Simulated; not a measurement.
Level of theory: DFT PBE, scalar-relativistic, plane waves, PAW. Settings: cutoff 420 eV, Γ-centred meshes spaced at most about 0.3 Å⁻¹ (2π included), Gaussian smearing. No spin polarisation.

Each guess is relaxed in cell and atoms at zero pressure, on a coarse mesh first where it starts far from rest and then on a converged one. The steps can't lower the symmetry of the start, but it can rise. Energies are static (0 K, no zero-point motion).

Two unrelaxed guesses for SiC:

Guess 1.

Space group Pmmn:1 (No. 59). a = 2.999 Å, b = 9.350 Å, c = 4.354 Å, α = 90.00°, β = 90.00°, γ = 90.00°
```
atom  site  symmetry       x       y       z
  Si    4e       m.. 0.0000  0.6523  0.1196
  Si    2a       mm2  0.0000  0.0000  0.3811
   C    4e       m.. 0.5000  0.6523  0.8804
   C    2b       mm2  0.5000  0.0000  0.6189
```

Guess 2.

Space group Cm (No. 8). a = 4.797 Å, b = 2.784 Å, c = 4.206 Å, α = 90.00°, β = 93.99°, γ = 90.00°
| atom | site | symmetry | x | y | z |
| --- | --- | --- | --- | --- | --- |
| Si | 2a | m | 0.8338 | 0.0000 | 0.5001 |
| C | 2a | m | 0.1662 | 0.0000 | 0.4999 |

Question: Which guess leads to the lower structure, and by how much?

Answer: Guess 1 ends lower, by 293 meV/atom. Guess 1: Pmmn at 10.2 Å³/atom → Pmmn at 11.4 Å³/atom; Guess 2: Cm at 14.0 Å³/atom → R3m at 15.1 Å³/atom. Counting C atoms around Si (those within 1.25 times the shortest such distance or 1.15 times the sum of covalent radii), the end of guess 1 has Si 4 and the end of guess 2 has Si 3. End of guess 1. Conventional cell: a = 3.119 Å, b = 9.520 Å, c = 4.614 Å. Si on a site of symmetry m is surrounded by 4 C at 1.89–1.91 Å; around Si on a site of symmetry mm2 lie 4 C at 1.87–1.90 Å; around C on a site of symmetry m lie 4 Si at 1.87–1.91 Å; 1 more site not described. End of guess 2. Conventional cell: a = 3.098 Å, c = 10.911 Å. Around Si lie 3 C at 1.79 Å; C is surrounded by 3 Si at 1.79 Å.

Ends held by symmetry can be saddle points. Neither end is the lowest form computed: that has space group P6_3mc (No. 186), is reached from a Materials Project cell and lies 201 meV/atom below the better end. No dispersion correction is applied, so the spacing and binding between layers, chains or molecules are poorly described (R3m), and this can change margins and order among such cells. Some types were kept out of the candidates beforehand, so the set may lack a known form.
